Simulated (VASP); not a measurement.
# HgS (F-43m) in VASP: settings compared, part 2 of 2

VASP 6.6.1.

**3. Relaxation of cell and atoms, vdW-DF2**

Contents of INCAR:

```
PREC = Accurate ; ENCUT = 600
EDIFF = 1E-6 ; ISMEAR = -1
SIGMA = 0.05 ; LREAL = False
LASPH = True ; NELM = 80
ALGO = Fast ; ISIF = 3
LWAVE = False ; LCHARG = False
GGA = ML ; LUSE_VDW = True
AGGAC = 0.0 ; ZAB_VDW = -1.8867
IBRION = 2 ; NSW = 60
EDIFFG = -0.01
```

Contents of KPOINTS:

```
regular mesh
0
Gamma
  8 8 8
```

Contents of POSCAR:

```
HgS
1.0
    0.0000000000      2.9258500000      2.9258500000
    2.9258500000      0.0000000000      2.9258500000
    2.9258500000      2.9258500000      0.0000000000
Hg S
1 1
Direct
    0.0000000000      0.0000000000      0.0000000000
    0.7500000000      0.7500000000      0.7500000000
```

Potentials or basis: VASP PAW PBE potentials, release 64 (Hg, S).

Launch:

```sh
$ cat potpaw_PBE.64/Hg/POTCAR potpaw_PBE.64/S/POTCAR > POTCAR
$ mpirun -np 1 vasp_std > vasp.out
```

The run converged. Its results:

```
Free energy                            : 0.0229 eV
Relaxed volume                         : 29.77 Å³/atom
Relaxed cell                           : a = 4.383 Å, b = 4.383 Å, c = 4.383 Å, α = 60.00°, β = 60.00°, γ = 60.00°
Space group after relaxing (to 0.05 Å) : F-43m (No. 216)
Energy gained by relaxing              : 129.2 meV/atom
Ionic steps                            : 4
Pressure after relaxing                : 0.0 GPa
Band gap on the k mesh                 : none (metal or under the smearing width)
```

Step by step:
| step | energy change (eV) | largest force (eV/Å) | pressure (GPa) | volume (Å³) |
| --- | --- | --- | --- | --- |
| 1 | 0.0000 | 0.0000 | 10.47 | 50.09 |
| 2 | -0.2357 | 0.0000 | -1.90 | 62.92 |
| 3 | -0.2584 | 0.0000 | 0.09 | 59.35 |
| 4 | -0.2584 | 0.0000 | -0.05 | 59.55 |

Final structure:
```
CELL_PARAMETERS angstrom
0.00000 3.09942 3.09942
3.09942 0.00000 3.09942
3.09942 3.09942 0.00000
ATOMIC_POSITIONS crystal
Hg 0.00000 0.00000 0.00000
S 0.75000 0.75000 0.75000
```

Levels at points of the mesh, in eV from the Fermi level:
| k point | band 6 | band 7 | band 8 | band 9 | band 10 | band 11 | band 12 | band 13 |
| --- | --- | --- | --- | --- | --- | --- | --- | --- |
| (0.00, 0.00, 0.00) | -5.63 | -0.95 | -0.08 | -0.08 | -0.08 | 6.14 | 6.14 | 6.14 |
| (0.50, 0.00, 0.00) | -5.38 | -4.45 | -0.75 | -0.75 | 1.29 | 6.20 | 6.71 | 6.71 |
| (0.50, 0.50, 0.00) | -5.37 | -4.16 | -1.73 | -1.73 | 2.75 | 3.52 | 7.94 | 9.20 |

Caveat: the volume moved by over 15 % at a fixed basis, so the end points are rough; the PAW data sets were made with another functional, which shifts forces and pressure a little; the volume moved by +19 % from the deposited cell, more than functionals usually miss. Zero-point motion and thermal expansion aren't in these numbers.

**4. Relaxation of cell and atoms, rev-vdW-DF2**

Contents of INCAR:

```
AGGAC    = 0.0          
ALGO     = Fast           # electronic algorithm
EDIFF    = 1E-6           # SCF threshold, eV
EDIFFG   = -0.01          # ionic threshold
ENCUT    = 600            # plane-wave cutoff, eV
GGA      = MK             # functional
IBRION   = 2              # ionic algorithm
ISIF     = 3              # what is computed and relaxed
ISMEAR   = -1             # smearing method
LASPH    = True           # aspherical terms in the spheres
LCHARG   = False          # write CHGCAR
LREAL    = False          # projectors in reciprocal space
LUSE_VDW = True         
LWAVE    = False          # write WAVECAR
NELM     = 60             # most SCF steps
NSW      = 40             # ionic steps
PARAM1   = 0.1234       
PARAM2   = 0.711357     
PREC     = Accurate       # precision mode
SIGMA    = 0.05           # smearing width, eV
ZAB_VDW  = -1.8867
```

Contents of KPOINTS:

```
k-points
0
Gamma
  8 8 8
```

POSCAR is that of step 3.

Launch:

```sh
$ cat potpaw_PBE.64/Hg/POTCAR potpaw_PBE.64/S/POTCAR > POTCAR
$ mpirun -np 1 vasp_std > vasp.out
```

It converged, with:

```
Free energy                            : -0.8328 eV
Relaxed volume                         : 26.41 Å³/atom
Relaxed cell                           : a = 4.211 Å, b = 4.211 Å, c = 4.211 Å, α = 60.00°, β = 60.00°, γ = 60.00°
Space group after relaxing (to 0.05 Å) : F-43m (No. 216)
Energy gained by relaxing              : 13.5 meV/atom
Ionic steps                            : 3
Pressure after relaxing                : 0.0 GPa
Band gap on the k mesh                 : none (metal or under the smearing width)
```

The path:
```
step  energy change (eV)  largest force (eV/Å)  pressure (GPa)  volume (Å³)
   1              0.0000                0.0000            3.38        50.09
   2             -0.0226                0.0000           -1.18        54.02
   3             -0.0269                0.0000           -0.02        52.81
```

Final structure:
```
Hg S
1.0
     0.00000    2.97781    2.97781
     2.97781    0.00000    2.97781
     2.97781    2.97781    0.00000
Hg S
1 1
Direct
  0.00000 0.00000 0.00000
  0.75000 0.75000 0.75000
```

Levels at points of the mesh, in eV from the Fermi level:
```
           k point  band 6  band 7  band 8  band 9  band 10  band 11  band 12  band 13
(0.00, 0.00, 0.00)   -6.04   -0.70   -0.06   -0.06    -0.06     5.99     5.99     5.99
(0.50, 0.00, 0.00)   -5.69   -5.25   -0.94   -0.94     1.42     6.60     6.67     6.67
(0.50, 0.50, 0.00)   -5.67   -4.71   -2.19   -2.19     3.02     3.33     8.21     9.85
```

Caveat: the PAW data sets were made with another functional, which shifts forces and pressure a little.

**5. Relaxation of cell and atoms, vdW-DF**

Contents of INCAR:

```
PREC = Accurate
ENCUT = 600
EDIFF = 1E-6
ISMEAR = -1
SIGMA = 0.05
LREAL = False
LASPH = True
NELM = 80
ALGO = Fast
ISIF = 3
LWAVE = False
LCHARG = False
GGA = RE
LUSE_VDW = True
AGGAC = 0.0
IBRION = 2
NSW = 60
EDIFFG = -0.01
```

Contents of KPOINTS:

```
Automatic mesh
0
Gamma
  8 8 8
```

POSCAR is that of step 4.

Launch:

```sh
$ cat potpaw_PBE.64/Hg/POTCAR potpaw_PBE.64/S/POTCAR > POTCAR
$ mpirun -np 1 vasp_std > vasp.out
```

The run converged. Its results:

```yaml
Free_energy: 0.5139 eV
Relaxed_volume: 28.72 Å³/atom
Relaxed_cell: a = 4.331 Å, b = 4.331 Å, c = 4.331 Å, α = 60.00°, β = 60.00°, γ = 60.00°
Space_group_after_relaxing_to_0.05_Å: F-43m (No. 216)
Energy_gained_by_relaxing: 80.5 meV/atom
Ionic_steps: 4
Pressure_after_relaxing: 0.0 GPa
Band_gap_on_the_k_mesh: none (metal or under the smearing width)
```

The path:
```
step  energy change (eV)  largest force (eV/Å)  pressure (GPa)  volume (Å³)
   1              0.0000                0.0000            8.12        50.09
   2             -0.1476                0.0000           -1.65        59.87
   3             -0.1611                0.0000            0.08        57.30
   4             -0.1611                0.0000           -0.05        57.45
```

Final structure:
```yaml
crystal:
  lattice:
    - [0.00000, 3.06257, 3.06257]
    - [3.06257, 0.00000, 3.06257]
    - [3.06257, 3.06257, 0.00000]
  atoms:
    - { symbol: Hg, position: [0.00000, 0.00000, 0.00000] }
    - { symbol: S, position: [0.75000, 0.75000, 0.75000] }
```

Levels at points of the mesh, in eV from the Fermi level:
```csv
k point,band 5,band 6,band 7,band 8,band 9,band 10,band 11,band 12,band 13
"(0.00, 0.00, 0.00)",-5.77,-5.77,-0.70,-0.08,-0.08,-0.08,6.19,6.19,6.19
"(0.50, 0.00, 0.00)",-5.72,-5.48,-4.61,-0.80,-0.80,1.46,6.60,6.81,6.81
"(0.50, 0.50, 0.00)",-5.66,-5.46,-4.29,-1.84,-1.84,2.91,3.71,8.35,9.56
```

Caveat: the PAW data sets were made with another functional, which shifts forces and pressure a little; the volume moved by +15 % from the deposited cell, more than functionals usually miss. Zero-point motion and thermal expansion aren't in these numbers.

**6. Relaxation of cell and atoms, optB88-vdW**

Contents of INCAR:

```
SYSTEM = HgS
PREC = Accurate
ENCUT = 600
EDIFF = 1E-6
ISMEAR = -1
SIGMA = 0.05
LREAL = .False.
LASPH = .True.
NELM = 80
ALGO = Fast
ISIF = 3
LWAVE = .False.
LCHARG = .False.
GGA = BO
LUSE_VDW = .True.
AGGAC = 0.0
PARAM1 = 0.1833333333
PARAM2 = 0.22
IBRION = 2
NSW = 40
EDIFFG = -0.02
```

Contents of KPOINTS:

```
Automatic mesh
0
Gamma
  8 8 8
  0 0 0
```

POSCAR is that of step 5.

Potentials or basis: VASP PAW PBE potentials, release 64 (Hg, S).

Launch:

```sh
$ cat potpaw_PBE.64/Hg/POTCAR potpaw_PBE.64/S/POTCAR > POTCAR
$ mpirun -np 1 vasp_std > vasp.out
```

Results (log left out):

```
Free energy                            : -0.2559 eV
Relaxed volume                         : 26.88 Å³/atom
Relaxed cell                           : a = 4.236 Å, b = 4.236 Å, c = 4.236 Å, α = 60.00°, β = 60.00°, γ = 60.00°
Space group after relaxing (to 0.05 Å) : F-43m (No. 216)
Energy gained by relaxing              : 24.1 meV/atom
Ionic steps                            : 3
Pressure after relaxing                : 0.0 GPa
Band gap on the k mesh                 : none (metal or under the smearing width)
```

Step by step:
```csv
step,energy change (eV),largest force (eV/Å),pressure (GPa),volume (Å³)
1,0.0000,0.0000,4.50,50.09
2,-0.0408,0.0000,-1.51,55.38
3,-0.0482,0.0000,0.03,53.76
```

Final structure:
```
Hg S
1.0
     0.00000    2.99561    2.99561
     2.99561    0.00000    2.99561
     2.99561    2.99561    0.00000
Hg S
1 1
Direct
  0.00000 0.00000 0.00000
  0.75000 0.75000 0.75000
```

Levels at points of the mesh, in eV from the Fermi level:
| k point | band 5 | band 6 | band 7 | band 8 | band 9 | band 10 | band 11 | band 12 | band 13 |
| --- | --- | --- | --- | --- | --- | --- | --- | --- | --- |
| (0.00, 0.00, 0.00) | -5.98 | -5.98 | -0.72 | -0.07 | -0.07 | -0.07 | 6.04 | 6.04 | 6.04 |
| (0.50, 0.00, 0.00) | -5.92 | -5.64 | -5.10 | -0.91 | -0.91 | 1.42 | 6.60 | 6.71 | 6.71 |
| (0.50, 0.50, 0.00) | -5.85 | -5.63 | -4.62 | -2.10 | -2.10 | 2.99 | 3.43 | 8.25 | 9.78 |

Caveat: the PAW data sets were made with another functional, which shifts forces and pressure a little. Spin-orbit coupling is left out, which matters for the levels of Hg.

**7. The runs side by side**

```tsv
task	level	cell	cutoff (eV)	smearing	gap on the mesh (eV)	pressure (GPa)	relaxed volume (Å³/atom)
single point	PBE	as given	520	gaussian 0.013 eV	none	4.6	-
relaxation of cell and atoms	vdW-DF2	relaxed	600	fermi-dirac 0.05 eV	none	0.0	29.77
relaxation of cell and atoms	rev-vdW-DF2	relaxed	600	fermi-dirac 0.05 eV	none	0.0	26.41
relaxation of cell and atoms	vdW-DF	relaxed	600	fermi-dirac 0.05 eV	none	0.0	28.72
relaxation of cell and atoms	optB88-vdW	relaxed	600	fermi-dirac 0.05 eV	none	0.0	26.88
```

Alike in all rows: potentials or basis VASP PAW PBE potentials, release 64 (Hg, S); no spin polarisation; k mesh 8 × 8 × 8.

Caveats: the PAW data sets were made with another functional, which shifts forces and pressure a little (some runs); the volume moved by over 15 % at a fixed basis, so the end points are rough (some runs); the volume moved by +19 % from the deposited cell, more than functionals usually miss (some runs); the volume moved by +15 % from the deposited cell, more than functionals usually miss (some runs).

Absolute energies hang on the potentials; compare differences alone.
